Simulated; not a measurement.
The system is TiSe2.

```
Se Ti
1.0
     3.53600    0.00000    0.00000
    -1.76800    3.06227    0.00000
     0.00000    0.00000    6.00400
Se Ti
2 1
Direct
  0.66667 0.33333 0.74480
  0.33333 0.66667 0.25520
  0.00000 0.00000 0.00000
```

A run of the program on this cell left the log below. Logs are shortened: lines on timing, memory, paths and dates and some standing lists are left out, and cuts for length are marked.

```text
Warning: RAYON_NUM_THREADS=2 ignored (pool sized by the plan → 2); use --threads N
LAPW: plane waves up to 8.067 Å⁻¹, error target 2.0e-3 eV per atom; small_component_spin mean_spin; Ti in spheres of 1.285 Å, 12 of its electrons in bands, Dirac shells [2p]; Se in spheres of 1.267 Å, 24 of its electrons in bands, Dirac shells [2p, 3p] (how accurate: hamiltonian.pseudopotentials.lapw.basis_error, Limitations)
Engine: dft, x86_64-unknown-linux-gnu
Pseudopotentials: kind: all_electron
Pseudopotential: Se, LAPW, valence charge 24, lapw/all_electron/scalar/gaussian/Se, Koelling and Harmon's equation with Dirac's for 2p 3p, gaussian nucleus
Pseudopotential: Ti, LAPW, valence charge 12, lapw/all_electron/scalar/gaussian/Ti, Koelling and Harmon's equation with Dirac's for 2p, gaussian nucleus
Functional definition: PBEsol
  exchange = pbesol_x
  correlation = pbesol_c
Crystal: 3 atoms, lattice volume = 65.012 Å³
Basis set: ecut = 247.93545162028056 eV, 573 PW (Γ), exchange–correlation at level 2
Bands: 36, of which v1, the nominal top of the filled ones, is band 30 counted from 1 (29 counted from 0)
Symmetry: 12 space group operations
Space group: P-3m1 (ITA 164), of the structure as read, at distance tolerance 4.0e-5 Å
k-points: 50 of 405
Non-local potential: Se, projectors of the file, none
Non-local potential: Ti, projectors of the file, none
Initial density: superposition of atomic densities (chi_scale 0.1, normalization cell, long waves kept (reshape's long-wave potential 0.10 eV rms))
Initial wavefunctions: plane waves of lowest kinetic energy (no species holds an atomic orbital)
Functional: x = pbesol(κ = 0.804, μ = 0.12345679012345678), c = pbesol(β = 0.046)
iter 1 solved again at ethr=1.51e-3 eV; its pass at ethr=1.00e-1 eV (dr2=9.08e-1 eV) is discarded
[... 13 lines left out ...]
SCF converged after 8 iterations
Free energy (F): -155380.769414 eV
Harris-Foulkes:  -155380.769414 eV  (|F-HF|=4.66e-10)
Internal energy: -155380.763051 eV  (E = F + TS)
E sigma→0 (E₀):  -155380.766232 eV
Entropy (-TS):   -0.006363 eV (-2.121 meV/atom)
Fermi energy:    10.070640 eV
--- Per-component energies (eV) ---
  E_band       = -3332.763569
  E_kinetic    = 158750.568792
  E_xc         = -5822.380261
  E_electrostatic = -308308.951582  (all electrons and nuclei)
  E_smearing   = -0.006363  (= −TS)
  E_closure    = 0.000000  (closes the sum)
  E_atoms      = -155362.445084  (free atoms, spherical and without spin; not in F)
  Σ components = -155380.769414   (vs F -155380.769414, Δ=0.00e0)
  Basis errors (estimates in eV, not in F): energy 7.6e-4 per atom: plane waves 6.9e-4 (4.0e-4 summed), levels above the bands 3.3e-52, relativity 1.4e-7, radial functions 6.8e-5, core shells 7.6e-7; eigenvalues (radial functions only) 2.0e-6; not estimated: angular momenta, meshes, grids; target (lapw.basis_error) 2.0e-3; muffin-tin radii Ti 1.285 Å, Se 1.267 Å
--- Forces (eV/Å), atoms counted from 1 ---
  atom   1  Se     0.00000000    -0.00000000     0.09606697
  atom   2  Se    -0.00000000     0.00000000    -0.09606697
  atom   3  Ti    -0.00000000    -0.00000000     0.00000000
  max |Σ_I F_I| component: 6.94e-18 eV/Å
--- Stress (GPa, compression-positive) ---
       -2.783684       0.000000      -0.000000
        0.000000      -2.783684      -0.000000
       -0.000000      -0.000000      -1.389630
  P = ⅓ Tr σ = -2.3190 GPa (-23.190 kbar)
--- Band table (eV; the first three rows and the last of 50) ---
  k-point 0: bands = ["-197.1237", "-197.1237", "-136.7910", "-136.7910", "-136.7910", "-136.7910", "-136.7818", "-136.7818", "-47.2476", "-37.2374", "-37.2374", "-37.2373", "-37.2373", "-37.2294", "-37.2294", "-37.2288", "-37.2288", "-37.2248", "-37.2243", "-23.5849", "-23.5708", "-23.5708", "-3.8835", "-2.4429", "4.7020", "7.7843", "7.7843", "10.2863", "10.5404", "10.5404", "10.5785", "10.5785", "10.7147", "13.4313", "13.4313", "15.6404"]
  k-point 1: bands = ["-197.1237", "-197.1237", "-136.7910", "-136.7910", "-136.7910", "-136.7910", "-136.7819", "-136.7818", "-47.2476", "-37.2376", "-37.2376", "-37.2371", "-37.2371", "-37.2293", "-37.2293", "-37.2288", "-37.2288", "-37.2248", "-37.2244", "-23.5849", "-23.5708", "-23.5708", "-3.7885", "-2.6029", "5.0763", "7.8030", "7.8030", "9.2604", "10.4936", "10.4936", "10.5409", "10.5409", "11.1184", "13.5464", "13.5464", "15.7729"]
  k-point 2: bands = ["-197.1237", "-197.1237", "-136.7910", "-136.7910", "-136.7910", "-136.7910", "-136.7818", "-136.7818", "-47.2476", "-37.2377", "-37.2377", "-37.2370", "-37.2370", "-37.2293", "-37.2293", "-37.2289", "-37.2289", "-37.2247", "-37.2245", "-23.5850", "-23.5708", "-23.5708", "-3.5540", "-2.9367", "5.9974", "7.8345", "7.8345", "7.8537", "10.3766", "10.3766", "10.5277", "10.5277", "11.2818", "13.7301", "13.7301", "16.0549"]
  k-point 49: bands = ["-197.1237", "-197.1237", "-136.7910", "-136.7910", "-136.7910", "-136.7910", "-136.7818", "-136.7818", "-47.2396", "-37.2371", "-37.2366", "-37.2366", "-37.2357", "-37.2293", "-37.2293", "-37.2291", "-37.2288", "-37.2235", "-37.2235", "-23.6338", "-23.6338", "-23.5616", "-2.1118", "-2.1118", "5.8103", "5.8103", "6.1850", "7.0477", "7.9782", "7.9782", "11.1827", "11.3685", "11.3685", "13.4320", "13.4320", "17.1922"]
```

Write the input and the command behind it.

Band structure with PBEsol, no spin polarisation. The files as run (others can give the same):

input.yaml
```yaml
crystal:
  lattice:
    - [3.536, 0.0, 0.0]
    - [-1.768, 3.0622658278, 0.0]
    - [0.0, 0.0, 6.004]
  atoms:
    - { symbol: Se, position: [0.6666666667, 0.3333333333, 0.7448] }
    - { symbol: Se, position: [0.3333333333, 0.6666666667, 0.2552] }
    - { symbol: Ti, position: [0.0, 0.0, 0.0] }
kpoints:
  mp_grid: { grid: [9, 9, 5] }
  band_path:
    path:
      - [0.0, 0.0, 0.0]
      - [0.5, 0.0, 0.0]
      - [0.3333333333, 0.3333333333, 0.0]
      - [0.0, 0.0, 0.0]
      - [0.0, 0.0, 0.5]
      - [0.5, 0.0, 0.5]
      - [0.3333333333, 0.3333333333, 0.5]
      - [0.0, 0.0, 0.5]
    npoints: 6
scf:
  occupations: { method: fermi_dirac, width: 0.05 }
hamiltonian:
  xc: pbesol
  pseudopotentials:
    kind: all_electron
    lapw: { basis_error: 0.002 }
    dirac_shells: { Se: ["3p"], Ti: ["2p"] }
output:
  forces: true
  stress: true
  eigenvalues: true
```

Potentials or basis: all-electron LAPW, inner shells corrected to Dirac's equation.
Command:
```sh
$ dft run input.yaml --threads 2 --pin off --max-ram 8192MiB --backend cpu --events-out ev --progress --plain --runs-dir out
```

Caveat: this functional lacks dispersion, which binds the layers, so the pressure and a relaxed spacing across them are unreliable.

Timing: the PBEsol band structure behind this (3 atoms in its input) took 28 s of wall time on 2 threads of Intel Xeon at 2.5 GHz (Skylake/Cascade Lake), with a peak memory of 0.44 GiB. The host was shared, and the program was a development build.
